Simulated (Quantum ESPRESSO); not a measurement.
## HgSe: equation of state with LDA

Crystal: HgSe.

```
Hg Se
1.0
     0.00000    2.90461    2.90461
     2.90461    0.00000    2.90461
     2.90461    2.90461    0.00000
Hg Se
1 1
Direct
  0.00000 0.00000 0.00000
  0.50000 0.50000 0.50000
```

Measurements of this composition are mostly on another form, of space group No. 216.

```yaml
Program: Quantum ESPRESSO 7.5
Task: equation of state
Functional: LDA
Potentials_or_basis: GBRV 1.5 LDA
Cutoff: 612 eV
Density_cutoff: 4898 eV
k_mesh: 8 × 8 × 8
Occupations: fermi-dirac, width 0.05 eV
Spin: no spin polarisation
```

```json
{"Equilibrium volume": "22.17 Å³/atom (rough: see the caveat)", "Bulk modulus": "81 GPa (rough)"}
```

Energy against volume, from the lowest point:
| volume (Å³/atom) | energy (meV/atom) |
| --- | --- |
| 23.035 | 0.00 |
| 23.525 | 10.58 |
| 24.015 | 24.89 |
| 24.506 | 42.39 |
| 24.996 | 62.72 |
| 25.486 | 85.39 |
| 25.976 | 110.20 |

All runs of the series together: 85 s on 2 threads of Intel(R) Xeon(R) Platinum 8488C (Sapphire Rapids), on a shared host.

Caveat: the minimum lies near or beyond the end of the volumes run. Spin-orbit coupling is left out, which matters for the levels of Hg.
